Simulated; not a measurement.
NaOH (Cmcm) from a database structure, relaxed with r2SCAN+rVV10, was run under altered settings. All numbers are computed, without spin polarisation but where a row says otherwise.

```
CELL_PARAMETERS angstrom
1.68374 -5.42595 0.00000
1.68374 5.42595 0.00000
0.00000 0.00000 3.35578
ATOMIC_POSITIONS crystal
Na 0.34031 0.65969 0.25000
Na 0.65969 0.34031 0.75000
H 0.04170 0.95830 0.25000
H 0.95830 0.04170 0.75000
O 0.86961 0.13039 0.75000
O 0.13039 0.86961 0.25000
```

The base run's other keys:
```yaml
kpoints:
  mp_grid: { grid: [4, 4, 4] }
hamiltonian:
  xc: hse06
scf:
  occupations: { method: fixed }
  n_extra_bands: 5
```

It takes 13 iterations with 1201 plane waves at 420 eV and 21 k points, and leaves a mean stress of +1.20 GPa. The gap over this mesh is 4.913 eV. It ran on 4 threads of Intel(R) Xeon(R) Platinum 8259CL CPU @ 2.50GHz (Skylake/Cascade Lake), on a shared host.

Outcomes, with energy and stress as changes against the base:
```csv
setting,outcome,ΔF (meV/atom),Δ mean stress (GPa),gap on the mesh (eV),iterations,wall time
"PBE hybrid, exx coeff 0.15, omega 0.1 1/Å",converged,–,+0.9,4.425,12,21 s
scf.occupations: methfessel_paxton 0.001,converged,0.0,0.0,4.913,13,19 s
```
A dash marks a value that wasn't obtained or can't be compared. Stress is positive in compression. The base took 20 s.

- PBE hybrid, exx coeff 0.15, omega 0.1 1/Å. That is 15 % exact exchange, screened with ω = 0.1 1/Å, against HSE06's 25 % screened at 0.208 1/Å. The mean stress moves by +0.9 GPa and the gap on the mesh by -0.488 eV (to 4.425). Totals of different functionals aren't comparable. The program warns that on this mesh the truncation of the exchange isn't bounded, so part of the change can be an error of the mesh.

Within 1 meV an atom, 0.1 GPa and 0.005 eV of the base stay: scf.occupations: methfessel_paxton 0.001.

The program warns that its thresholds are loose for a hybrid's stress.

The meshes of the hybrids are coarse, so their gaps aren't converged to the digits shown.
